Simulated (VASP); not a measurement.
# CaS: restarted molecular dynamics, by restart from

CaS, Fm-3m (no. 225), 8 atoms in the cell. PBE, molecular dynamics; PAW potentials Ca_pv, S (PBE set).

| Restart from | Temperature at the end (K) | The same without a restart (K) | Potential energy at the end (eV/atom) | The same without a restart (eV/atom) | Change of the conserved energy from the last step before the restart to the first after it (meV/atom) | Time (s) |
|---|---|---|---|---|---|---|
| CONTCAR with velocities, WAVECAR read | 539.0 | 539.0 | -5.15974 | -5.15974 | -0.009 | 211 |
| CONTCAR with velocities, no WAVECAR | 539.0 | 539.0 | -5.15973 | -5.15974 | -0.007 | 263 |

Limits: 120 fs of 8 atoms are too short for converged averages.

## Input of the first row

INCAR.step1:
```
SYSTEM = CaS
GGA = PE
PREC = Normal
ENCUT = 260
EDIFF = 1E-6
NELMIN = 4
NELM = 60
ALGO = Normal
LREAL = Auto
LASPH = .TRUE.
ISMEAR = 0
SIGMA = 0.05
ISYM = 0
LWAVE = .TRUE.
LCHARG = .FALSE.
IBRION = 0
NSW = 30
POTIM = 2.0
TEBEG = 1000
ISIF = 2
RANDOM_SEED = 300317 0 0
MDALGO = 1
ANDERSEN_PROB = 0.0
KPAR = 2
```

INCAR.step2, as INCAR.step1 but for:
```
- LWAVE = .TRUE.
+ LWAVE = .FALSE.
```

KPOINTS:
```
k-points
0
Monkhorst-Pack
  2 2 2
```

POSCAR.step1:
```
CaS
1.0
    5.6860000000      0.0000000000      0.0000000000
    0.0000000000      5.6860000000      0.0000000000
    0.0000000000      0.0000000000      5.6860000000
Ca S
4 4
Direct
    0.0000000000      0.0000000000      0.0000000000
    0.0000000000      0.5000000000      0.5000000000
    0.5000000000      0.0000000000      0.5000000000
    0.5000000000      0.5000000000      0.0000000000
    0.5000000000      0.0000000000      0.0000000000
    0.5000000000      0.5000000000      0.5000000000
    0.0000000000      0.0000000000      0.5000000000
    0.0000000000      0.5000000000      0.0000000000
```

Commands (each step's output is kept before the next begins):
```
cat potpaw_PBE.64/Ca_pv/POTCAR potpaw_PBE.64/S/POTCAR > POTCAR
cp INCAR.step1 INCAR
cp POSCAR.step1 POSCAR
mpirun -np 2 vasp_std > vasp.out
cp CONTCAR POSCAR
cp INCAR.step2 INCAR
mpirun -np 2 vasp_std > vasp.out
```

Changes of the last row against the first:
```
(step 1)
- LWAVE = True
+ LWAVE = False
```

VASP 6.6.1 took 211 s on 2 cores (AMD EPYC 7R43 (Zen 3)), a shared host.
